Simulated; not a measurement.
## ZrTi, space group P4/mmm: a point defect in a supercell

Program: the program's Python interface.

The script, `zrti_defect.py`:
```python
# -*- coding: utf-8 -*-
import dft as az
import numpy as np
from pymatgen.core import Lattice, Structure
from pymatgen.io.ase import AseAtomsAdaptor


def main():
    pmg_structure = Structure(
        Lattice([(3.111935, 0.0, 0.0), (0.0, 3.111935, 0.0), (0.0, 0.0, 4.197765)]),
        ["Zr", "Ti"],
        [
            (0.5, 0.5, 0.5),
            (0.0, 0.0, 0.0),
        ],
    )
    system = az.Crystal.from_ase(AseAtomsAdaptor.get_atoms(pmg_structure))
    host = system.supercell(2)
    defective = host.vacancy("Zr", at=(0.5, 0.5, 0.5))

    def settled(structure):
        return (
            structure.calculation()
            .functional(az.Functional.PBESOL, dispersion="d3bj")
            .pseudopotentials("paw")
            .basis(17 * az.Ha)
            .kpoints(2)
            .occupations("cold", width=0.15)
            .band_table()
        )


    perfect = settled(host).run(threads=1, pin="off").report
    calculation = (
        settled(defective)
        .relax(force_tolerance=0.05, max_steps=25)
    )
    done = calculation.run(threads=1, pin="off")
    summary = done.report

    n_host, n_defect = len(perfect["lattice"]["sites"]), len(summary["lattice"]["sites"])
    print(f"perfect cell: {n_host} atoms, F = {perfect['free_energy_ev']:.4f} eV")
    print(f"defect cell:  {n_defect} atoms, F = {summary['free_energy_ev']:.4f} eV")
    print(f"difference {summary['free_energy_ev'] - perfect['free_energy_ev']:.4f} eV (no chemical potentials)")

    pull = np.linalg.norm(summary["forces_ev_ang"], axis=1)
    for atom in np.argsort(-pull)[:5]:
        print(f"force on {done.lattice.sites[atom].symbol}{atom}: {pull[atom]:.3f} eV/A")

    start = np.array([site.position for site in defective.resolved().sites])
    step = np.array([site.position_frac for site in done.lattice.sites]) - start
    moved = np.linalg.norm((step - np.round(step)) @ done.lattice.cell_ang, axis=1)
    print("relaxation by atom (A):", " ".join(f"{site.symbol}:{d:.3f}" for site, d in zip(done.lattice.sites, moved)))


if __name__ == "__main__":
    main()
```

`python zrti_defect.py` gives:
```text
perfect cell: 16 atoms, F = -52828.1345 eV
defect cell:  15 atoms, F = -48695.6518 eV
difference 4132.4827 eV (no chemical potentials)
force on Ti6: 0.005 eV/A
force on Ti0: 0.005 eV/A
force on Ti12: 0.005 eV/A
force on Ti4: 0.005 eV/A
force on Ti2: 0.005 eV/A
relaxation by atom (A): Ti:0.060 Zr:0.000 Ti:0.060 Zr:0.000 Ti:0.060 Zr:0.000 Ti:0.060 Zr:0.000 Ti:0.060 Zr:0.000 Ti:0.060 Zr:0.000 Ti:0.060 Zr:0.000 Ti:0.060
```

What to keep in mind:
- Total energies depend on the potentials; only differences at equal settings carry meaning. A total without «per atom» is that of the whole cell that was run.
- Dispersion corrections can be off by several per cent in the lattices of metals, and by several GPa in the pressure at a fixed cell.
- For a metal this k-point mesh is coarse: on a finer one energies can move by several to tens of meV an atom and pressures by half a GPa or more, differences at one mesh by less.
- The difference holds no chemical potentials.
- Errors of mesh and smearing per atom add up over the supercell, so the energy can be off by tenths of an eV.
- This cell is a computed structure, which may not be the phase found in nature.
- The supercell is small, so the defect meets its images and the energies aren't those of an isolated defect; a partly filled defect level may also lower its energy by spin or distortion. For a charged cell the difference holds no correction, alignment or term for the electrons' reservoir.
- Finished in 47 s on 1 thread of Arm Neoverse V2 (shared host), peak memory 0.85 GiB.
